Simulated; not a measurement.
**Polymorphs of GeBi3**

Level of theory: DFT PBE, scalar-relativistic, plane waves, PAW. All cells share a 420 eV cutoff and Γ-centred k meshes spaced at most about 0.3 Å⁻¹ (about 0.25 or finer for metals, 2π included). No spin polarisation.

Energies over the elements count from the elements' standard structures at the same level, with no fitted energy shifts.

All energies are static (0 K, no zero-point motion). The comparison covers the computed candidates alone. The k mesh leaves some 4 meV/atom of noise in the energy of each metallic cell. These runs have no spin–orbit coupling, which can matter for Bi.

Invented guesses and database cells were relaxed alike, and ends that match in structure were merged. ΔE counts from the first row. Coordination counts Bi atoms around Ge (those within 1.25 times the shortest such distance or 1.15 times the sum of covalent radii; a plus sign parts nearer from farther groups; the shortest distance is added where it is long for a bond). The ends were matched against large subsets of the Crystallography Open Database and the Materials Project, so a missing match doesn't prove that a structure is unreported.

```json
{"#": "1", "reached from": "a Materials Project cell", "type and space group": "BiF3 (D0_3), Fm-3m (No. 225)", "atoms": "4", "Å³/atom": "29.0", "coordination": "Ge 8+6 from 3.4 Å", "ΔE (meV/atom)": "0", "gap on mesh (eV)": "0.00", "in databases": "Materials Project"}
{"#": "2", "reached from": "Na3As type (P6_3/mmc)", "type and space group": "anti-Na3As, P6_3/mmc (No. 194)", "atoms": "8", "Å³/atom": "30.0", "coordination": "Ge 5+6", "ΔE (meV/atom)": "1", "gap on mesh (eV)": "0.00", "in databases": "no match"}
{"#": "3", "reached from": "HoPd3 type (Pm-3m)", "type and space group": "Cu3Au (L1_2), Pm-3m (No. 221)", "atoms": "4", "Å³/atom": "29.2", "coordination": "Ge 12 from 3.5 Å", "ΔE (meV/atom)": "26", "gap on mesh (eV)": "0.00", "in databases": "no match"}
{"#": "4", "reached from": "TiAl3 (D0_22) type (I4/mmm)", "type and space group": "TiAl3 (D0_22), I4/mmm (No. 139)", "atoms": "4", "Å³/atom": "29.3", "coordination": "Ge 12 from 3.3 Å", "ΔE (meV/atom)": "27", "gap on mesh (eV)": "0.00", "in databases": "no match"}
```

The first two are tied within the noise. The first: Space group Fm-3m (No. 225), cubic, a = 7.741 Å. Ge has 8 Bi at 3.35 Å and 6 Bi at 3.87 Å; Bi on a site of symmetry -43m has 4 Bi at 3.35 Å, 4 Ge at 3.35 Å and 6 Bi at 3.87 Å; Bi on a site of symmetry m-3m is surrounded by 8 Bi at 3.35 Å and 6 Ge at 3.87 Å. Its energy over the elements is +0.24 eV/atom. The separate elements lie lower, so it is unstable against them. Materials Project cells can be hypothetical, and an observed structure of this formula, if there is one, may be missing.

```yaml
crystal:
  lattice:
    - [0.00000, 3.87034, 3.87034]
    - [3.87034, 0.00000, 3.87034]
    - [3.87034, 3.87034, 0.00000]
  atoms:
    - { symbol: Ge, position: [0.00000, 0.00000, 0.00000] }
    - { symbol: Bi, position: [0.25000, 0.25000, 0.25000] }
    - { symbol: Bi, position: [0.75000, 0.75000, 0.75000] }
    - { symbol: Bi, position: [0.50000, 0.50000, 0.50000] }
```

The second: Space group P6_3/mmc (No. 194), hexagonal, a = 5.318 Å, c = 9.786 Å. Ge has 5 Bi at 3.07–3.15 Å and 6 Bi at 3.53 Å; around Bi on a site of symmetry -6m2 lie 3 Ge at 3.07 Å and 6 Bi at 3.53 Å; Bi on a site of symmetry 3m has 1 Ge at 3.15 Å, 7 Bi at 3.38–3.53 Å and 3 Ge at 3.53 Å. Counting Bi atoms around Ge, the first has Ge 8+6 from 3.4 Å and the second has Ge 5+6. Cells relaxed within their symmetry can be saddle points.

```yaml
crystal:
  lattice:
    - [5.31771, 0.00000, 0.00000]
    - [-2.65886, 4.60528, 0.00000]
    - [0.00000, 0.00000, 9.78597]
  atoms:
    - { symbol: Ge, position: [0.33333, 0.66667, 0.25000] }
    - { symbol: Ge, position: [0.66667, 0.33333, 0.75000] }
    - { symbol: Bi, position: [0.00000, 0.00000, 0.25000] }
    - { symbol: Bi, position: [0.00000, 0.00000, 0.75000] }
    - { symbol: Bi, position: [0.33333, 0.66667, 0.57233] }
    - { symbol: Bi, position: [0.66667, 0.33333, 0.07233] }
    - { symbol: Bi, position: [0.33333, 0.66667, 0.92767] }
    - { symbol: Bi, position: [0.66667, 0.33333, 0.42767] }
```
